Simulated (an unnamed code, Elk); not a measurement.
# Bands of TePb

```xyz
2
Lattice="0.0000 3.2270 3.2270 3.2270 0.0000 3.2270 3.2270 3.2270 0.0000" Properties=species:S:1:pos:R:3 pbc="T T T"
Te    3.2270    3.2270    3.2270
Pb    0.0000    0.0000    0.0000
```

Atom numbers follow the list: Te1, Pb2.

Conventional cell: a = 6.454 Å, b = 6.454 Å, c = 6.454 Å, α = 90.00°, β = 90.00°, γ = 90.00°. Te (atom 1) is surrounded by 6 Pb at 3.23 Å. Pb (atom 2) has 6 Te at 3.23 Å as nearest neighbours.

The cell is COD entry 9008696, as deposited and not checked against the literature; nothing was relaxed.

Spin–orbit coupling is left out, though it moves levels of the heavy atoms by tenths of an eV or more.

Level of theory: Elk 11.2.3 with local patches, DFT, PBE, all-electron APW+lo, Dirac cores, scalar-relativistic bands.

Numerical set-up: a Γ-centred 8×8×8 k mesh, Fermi–Dirac smearing of 0.0272 eV, R·Kmax = 8 on the mean sphere radius, lmax = 10, no spin polarisation; the unnamed code's LAPW agrees with Elk's plain run of this crystal within 0.15 eV in the gap (where the two part, Elk's levels and gaps are left out).

Points in fractions of the reciprocal vectors of this cell: Γ (0, 0, 0), X (0.5, 0, 0.5), U (0.625, 0.25, 0.625), K (0.375, 0.375, 0.75), L (0.5, 0.5, 0.5), W (0.5, 0.25, 0.75). The path joins them by straight lines in the order Γ–X–U–K–Γ–L–W–X; legs that retrace an earlier one aren't tabulated. Energies are in eV from the top of the valence band.

Question: Is there a gap, and where are the band edges?

Answer: 0.72 eV, direct at L (0.5, 0.5, 0.5).

Question: List the levels between -20 and 10 eV at the symmetry points.

Answer: 
Γ: -16.68 (×2), -16.67 (×3), -12.06, -5.59, -1.37 (×3), 4.08 (×3), 5.81 (×3), 7.42, 7.63, 8.05 (×2)
X: -16.75, -16.69, -16.67, -16.65 (×2), -10.36, -7.30, -4.54, -2.83 (×2), 3.28, 5.49 (×2), 6.73
U: -16.73, -16.68, -16.67, -16.66, -16.65, -10.27, -7.98, -4.15, -2.33, -2.10, 3.58, 3.78, 5.14, 5.96, 8.95, 9.18
K: -16.73, -16.68, -16.67, -16.66, -16.65, -10.27, -7.98, -4.15, -2.33, -2.10, 3.58, 3.78, 5.14, 5.96, 8.95, 9.18
L: -16.70 (×2), -16.67, -16.66 (×2), -10.62, -8.61, -0.91 (×2), 0.00, 0.72, 1.25 (×2), 8.42, 9.36, 9.42 (×2)
W: -16.73, -16.69, -16.67 (×2), -16.65, -10.20, -8.00, -3.82 (×2), -0.37, 1.66, 5.23 (×2), 6.88 (×2)

Question: What is the character of the state at the top of the valence band on the path?

Answer: Te p 41 %, Pb s 22 % inside the spheres, with 35 % between them (or in higher l).

Question: What is the character of the state at the bottom of the conduction band on the path?

Answer: Pb p 30 %, Te s 13 %, Te d 3 % inside the spheres, with 54 % between them (or in higher l).

Wall time of the runs with 2 atoms in the input: unnamed code, 31 s on one thread of Intel Xeon Platinum 8259CL (Skylake/Cascade Lake). Some hosts were shared, so the times are rough. The unnamed code was a development build.
